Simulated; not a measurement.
Input and command of a calculation (plane waves; scalar-relativistic PAW potentials unless the input names others):

```yaml
crystal:
  lattice:
    - [3.9621891213, 0.0, 0.0]
    - [0.0, 5.6033814753, 0.0011437542]
    - [0.0, 1.4013231305, 2.3385930335]
  atoms:
    - { symbol: Ru, position: [0.25, 0.1657551117, 0.3364385049] }
    - { symbol: Ru, position: [0.25, 0.6657551117, 0.3364385049] }
    - { symbol: Ru, position: [0.75, 0.3342448883, 0.6635614951] }
    - { symbol: Ru, position: [0.75, 0.8342448883, 0.6635614951] }
basis:
  ecutwfc: 420
kpoints:
  mp_grid: { grid: [9, 6, 15] }
hamiltonian:
  xc: lda
scf:
  max_iter: 50
output:
  forces: true
  eigenvalues: true
  stress: true
```

```bash
dft run input.yaml --threads 4 --pin off --max-ram 8192MiB --backend cpu --events-out ev --progress --plain --runs-dir out
```

**Question.** What is wrong with this input?

**Answer.** The program refuses it, because of no occupation method (scf.occupations: {"method": "gaussian", "width": 0.1} → not typed). With the sound run's settings it is accepted.

Abridged log:
```
Error: YAML parse error: `scf.occupations.method` is required: fixed only where the cell keeps a band gap throughout the run, explicit beside scf.occupations.values (under evaluate: without them), else a smearing such as fermi_dirac (scf.occupations.width is optional; its entry in the input reference gives the default)
```